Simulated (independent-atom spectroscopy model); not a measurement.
## Simulated characterisation of Cs₂SbBr₆

Density 4.352 g/cm³ (from a DFT-relaxed cell); formula mass 867 g/mol; mass fractions Cs 30.7 %, Sb 14.0 %, Br 55.3 %.

**Photoelectron survey.** Simulated survey. Each area is atoms × Dirac-Hartree-Slater cross section × dipole angular factor (unpolarised light) × TPP-2M mean free path, with flat transmission and tabulated elemental binding energies, so there are no chemical shifts. The TPP-2M gap parameter is set to 0, which shortens the paths if the solid is an insulator. Listed are full shells bound by more than 14 eV, with kinetic energy above 150 eV and area above 1 % of the strongest (a doublet is listed only if both partners pass the cuts on binding and kinetic energy, and then whole if its stronger partner passes 1 %); Auger lines and the 2s levels of N, O and F are left out, and shallow levels are bands in real solids.

Conditions: photon energy 1486.7 eV, 90° between source and analyser.

Peaks as binding energy (eV) (assignment, relative intensity): 22.7 (Cs 5s, 1.5), 27.0 (Br 4s, 4.6), 32.1 (Sb 4d5/2, 6.7), 33.3 (Sb 4d3/2, 4.7), 69.0 (Br 3d5/2, 34.1), 70.0 (Br 3d3/2, 23.5), 77.5 (Cs 4d5/2, 21.9), 79.8 (Cs 4d3/2, 15.3), 95.6 (Sb 4p, 10.8), 153.2 (Sb 4s, 3.2), 161.3 (Cs 4p3/2, 18.5), 172.4 (Cs 4p1/2, 9.0), 182.0 (Br 3p3/2, 69.7), 189.0 (Br 3p1/2, 35.8), 232.3 (Cs 4s, 7.8), 257.0 (Br 3s, 33.3), 528.2 (Sb 3d5/2, 41.2), 537.5 (Sb 3d3/2, 28.3), 726.6 (Cs 3d5/2, 100.0), 740.5 (Cs 3d3/2, 68.0), 766.4 (Sb 3p3/2, 21.8), 812.7 (Sb 3p1/2, 10.0), 940.0 (Sb 3s, 6.7), 1003.0 (Cs 3p3/2, 37.6), 1071.0 (Cs 3p1/2, 15.6), 1211.0 (Cs 3s, 9.3).

**X-ray optical constants.** Computed refractive index n = 1 − δ + iβ (Henke tables, independent atoms, no near-edge structure). The attenuation length counts photoabsorption alone, and no critical angle is given where β exceeds 0.3 δ.

```
hν (eV)          δ          β  attenuation length (μm)  critical angle (°)
     81  6.055e-03  1.728e-02                   0.0705                   –
  91.84  5.296e-03  2.467e-02                   0.0435                   –
    211  5.843e-03  5.106e-03                   0.0916                   –
    277  4.312e-03  3.232e-03                    0.110                   –
 2293.2  1.363e-04  3.861e-05                     1.11               0.946
   4020  4.482e-05  5.174e-06                     4.74               0.542
 6403.8  1.836e-05  2.220e-06                     6.94               0.347
   6770  1.652e-05  1.818e-06                     8.02               0.329
 6930.3  1.579e-05  1.670e-06                     8.52               0.322
22162.9  1.569e-06  5.963e-08                     74.7               0.102
```

The total electron density is 1.12 per Å³.
